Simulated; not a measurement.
## Ba$_{3}$Cd$_{2}$Sb$_{4}$: the relaxed cell by functional

The starting cell is an entry of the Crystallography Open Database, a measured cell (2008, 120 K):

```xyz
9
Lattice="8.9176 -2.4337 0.0000 8.9176 2.4337 0.0000 -2.9050 0.0000 7.1134" Properties=species:S:1:pos:R:3 pbc="T T T"
Ba    0.8167    0.0000    4.1991
Ba   14.1135    0.0000    2.9143
Ba    0.0000    0.0000    0.0000
Cd    5.8333    0.0000    0.2010
Cd    9.0969    0.0000    6.9124
Sb    3.1336    0.0000    1.3981
Sb   11.7966    0.0000    5.7153
Sb    7.9620    0.0000    2.2417
Sb    6.9682    0.0000    4.8717
```

Atoms and cell were relaxed at zero pressure with plane-wave PAW DFT (one set of PAW datasets, made under PBE, for all functionals; 420 eV; 5×5×3 Γ-centred mesh, fermi-dirac occupations of width 0.100 eV; no spin polarisation, no spin-orbit coupling, no dispersion correction), keeping the symmetry (C2/m, No. 12).

Which functional gives the smallest cell, and how wide is the spread?

The relaxed conventional cells:

| functional | a (Å) | b (Å) | c (Å) | β (°) | volume (Å³/atom) | formation energy (eV/atom) |
| --- | --- | --- | --- | --- | --- | --- |
| LDA | 17.479 | 4.795 | 7.544 | 112.00 | 32.57 | -0.819 |
| PBEsol | 17.697 | 4.830 | 7.658 | 111.91 | 33.74 | -0.798 |
| PBE | 18.074 | 4.926 | 7.814 | 112.12 | 35.80 | -0.795 |
| the entry | 17.835 | 4.867 | 7.684 | 112.21 | 34.31 | – |

LDA gives the smallest volume and PBE the largest, 9.9 % more, the usual order, since LDA overbinds and PBE's gradient terms loosen the lattice. Against the entry's volume: LDA -5.1 %, PBEsol -1.7 %, PBE +4.4 %; PBEsol comes nearest. The formation energies span 0.02 eV an atom, lowest under LDA.

Caveats: each relaxation keeps the start's symmetry, so a distorted cell may lie lower; computed cells are at 0 K with fixed nuclei, while the entry holds thermal expansion, often some tenths of a per cent in volume and more in soft crystals; formation energies are at zero smearing against the elements' usual phases under the same functional, gases as free molecules, uncorrected.

Cost: 4 timed runs behind this (inputs of 9 atoms) needed 49 to 81 s of wall time each, on 4 threads of Arm Neoverse V1. Launch command: `dft run input.yaml --threads 4 --pin off --max-ram 10240MiB --backend cpu --events-out ev --progress --plain --runs-dir out`. The hosts were shared with other jobs. The program was a development build.
